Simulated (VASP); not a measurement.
The system is InTe.

```
CELL_PARAMETERS angstrom
0.00000 3.08000 3.08000
3.08000 0.00000 3.08000
3.08000 3.08000 0.00000
ATOMIC_POSITIONS crystal
Te 0.50000 0.50000 0.50000
In 0.00000 0.00000 0.00000
```

```yaml
Program: VASP 6.6.1
Task: relaxation of cell and atoms
Functional: PBE
Potentials_or_basis: VASP PAW PBE potentials, release 64 (Te, In_d)
Cutoff: 600 eV
k_mesh: 8 × 8 × 8
Occupations: fermi-dirac, width 0.05 eV
Spin: no spin polarisation
```

At the start: pressure 3.0 GPa; volume 29.22 Å³/atom.

Question: Where does the relaxation end?

Answer: Over 3 steps the energy falls by 17.4 meV/atom and the volume is 31.17 Å³/atom (+6.7 %); space group Fm-3m (No. 225, to 0.05 Å).

The path:
```tsv
step	energy change (eV)	largest force (eV/Å)	pressure (GPa)	volume (Å³)
1	0.0000	0.0000	3.02	58.44
2	-0.0333	0.0000	-0.53	63.23
3	-0.0348	0.0000	0.01	62.35
```

Final structure:
```xyz
2
Lattice="0.0000 3.1472 3.1472 3.1472 0.0000 3.1472 3.1472 3.1472 0.0000" Properties=species:S:1:pos:R:3 pbc="T T T"
Te    3.1472    3.1472    3.1472
In    0.0000    0.0000    0.0000
```

Cost: the PBE cell relaxation behind this (2 atoms in its input) took 26 s (wall time) on one MPI rank of Intel Xeon 6975P-C (Granite Rapids). The command was `mpirun -np 1 vasp_std > vasp.out`. The host was shared with other jobs, which can slow a run.
